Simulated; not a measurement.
Property card for NiO₂

Level of theory: DFT PBE+U+D3(BJ), scalar-relativistic, plane waves, PAW.

Cutoff 420 eV; k points 12×12×12 on the computed 3-atom cell (Γ-centred); Gaussian smearing, width 0.02 eV; U_eff Ni 6.20 eV on the d shells (Löwdin-orthogonalised atomic orbitals); no spin polarisation.

The structure is relaxed at this level of theory with its symmetry kept. Whether it is the stable form of this composition wasn't checked.

```yaml
crystal:
  lattice:
    - [1.40214, 0.80953, 4.84540]
    - [-1.40214, 0.80953, 4.84540]
    - [0.00000, -1.61906, 4.84540]
  atoms:
    - { symbol: Ni, position: [0.00000, 0.00000, 0.00000] }
    - { symbol: O, position: [0.60078, 0.60078, 0.60078] }
    - { symbol: O, position: [0.39922, 0.39922, 0.39922] }
```

Q: Kohn–Sham band gap?

A: 1.35 eV, indirect from (-0.125, 0.000, 0.120) to (0.138, 0.411, 0.411).

Q: Löwdin character of the top 1 eV of the valence band?

A: O 2p 89 %, Ni 3d 10 %.

Q: Löwdin character of the lowest 1 eV of the conduction band?

A: O 2p 55 %, Ni 3d 42 %.

Q: Electron masses at the edge by Cartesian direction of the standard setting (m_e; degenerate bands sorted by energy; no spin-orbit coupling)?

A: x: 0.72; y: 0.92; z: 1.6.

Q: Hole masses at the edge by Cartesian direction of the standard setting (m_e; degenerate bands sorted by energy; no spin-orbit coupling)?

A: x: 2.9; y: 1.5; z: 1.6.

Q: Bader charges (e)?

A: Ni (1 in the cell) 1.40, O (2 in the cell) -0.70.

A ferromagnetic start lost its moments in a first run, so spin was left out; other magnetic orders weren't tried.

Cost: 11 runs of about 5.6 core-minutes in all, on Intel Xeon 6975P-C (Granite Rapids) (shared hosts).